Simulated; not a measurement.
Sn2Pt: strain energy, fitted

Sn2Pt, Fm-3m, a = 6.455 Å. The structure is a COD entry; whether it is the stable form wasn't checked. The program: PBEsol, PAW, 420 eV, Γ-centred 8×8×6 mesh on 6 atoms, Gaussian smearing 0.10 eV; no spin polarisation. Series: uniaxial strain along a, with b, c and atoms relaxed; x is the strain in per cent. The axes a, b, c are those of the computed cell (4.564, 4.564, 6.455 Å), along [1 1 0], [-1 1 0], [0 0 1] of the cell named above. y is the free energy over the unstrained cell, V0 = 22.415 Å³/atom.

```
x (%) y (meV/atom)
 -4.5             ?
 -3.0          5.08
 -1.5          0.82
  0.0          0.00
  1.5          1.78
  3.0          6.03
  4.5         11.99
```

Q: Fit y = c2 x² + c3 x³ to the other rows, turn c2 into a modulus, and predict the missing energy.

A: Least squares on the rows shown. y = 0.5856 x² + 0.004179 x³. In eV per unit strain² c2 is 5.856; this is Young's modulus along the axis (E = ½ Y V0 ε²): 2 × 5.856 × 160.2 / (22.415) = 84 GPa. The unstrained cell keeps some stress along the strain, worth a slope of 0.40 meV/atom per %, which the form leaves out. With a term in x⁴ added, the coefficient of x² becomes 0.6848, 17 % more, which shows how far this figure hangs on the form. At x = -4.5 the fit asked for gives 11.48 meV/atom. The run gave 12.75 meV/atom, so the fit is 1.27 meV/atom too low, 10 % of the span of the series, against an rms of 0.43 meV/atom on the fitted rows. The row lies outside the fitted range. With a term in x⁴ added, a fit to the same known rows predicts 8.76 meV/atom, further off still.

Spin–orbit coupling is left out, which can shift energies with elements as heavy as these.

Wall-clock times with 6 atoms in the input, where recorded: PBEsol single point, 36 s; PBEsol cell relaxation (6 runs), 4 to 4.7 min each. They ran on one thread of Arm Neoverse V1. Launch command: `dft run input.yaml --threads 1 --pin off --max-ram 2560MiB --backend cpu --events-out ev --progress --plain --runs-dir out`. This isn't a like-for-like benchmark. The hosts were shared with other jobs. The program was a development build.
